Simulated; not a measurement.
GaSb:

```
Sb Ga
1.0
    -1.55590    2.67500    2.89331
     1.55590   -2.67500    2.89331
     1.55590    2.67500   -2.89331
Sb Ga
1 1
Direct
  0.50000 0.50000 0.00000
  0.00000 0.00000 0.00000
```

Measurements of this composition are mostly on another form, of space group No. 216.

- Program: an electronic-structure code
- Task: single point
- Functional: PBE
- Potentials or basis: all-electron LAPW, scalar-relativistic
- Cutoff: 222 eV (chosen from the basis error)
- Basis error allowed: 0.001 eV/atom
- k mesh: 10 × 10 × 10
- Occupations: fermi-dirac, width 0.05 eV
- Spin: no spin polarisation

On this cell: pressure -0.1 GPa; largest force under 0.003 eV/Å; band gap on the k mesh none (metal or under the smearing width).

The same run follows on a disturbed copy (atoms moved at random, drawn with an rms of 0.05 Å):

```xyz
2
Lattice="-1.5559 2.6750 2.8933 1.5559 -2.6750 2.8933 1.5559 2.6750 -2.8933" Properties=species:S:1:pos:R:3 pbc="T T T"
Sb    0.0046   -0.0002    2.9250
Ga    0.0452    0.0225    0.0416
```

**Question.** What changes?

**Answer.** The energy (extrapolated to zero smearing) moves by +0.2 meV/atom; pressure -0.1 GPa; largest force 0.041 eV/Å; band gap on the k mesh none (metal or under the smearing width).

Forces in eV/Å, atoms in the order of the input:
```
Sb  -0.005  0.027  0.031
Ga   0.005 -0.027 -0.031
```

Stress tensor (GPa, compression positive):
```
 0.97  0.02  0.00
 0.02 -0.36  0.00
 0.00  0.00 -0.80
```

Of two timed runs behind this (PBE single point; inputs of 2 atoms), the shorter needed 44 s of wall time and the longer 3.6 min, on one thread of Arm Neoverse V1. Launch command: `dft run input.yaml --threads 1 --pin off --max-ram 3072MiB --backend cpu --events-out ev --progress --plain --runs-dir out`. The hosts were shared with other jobs. The program was a development build.
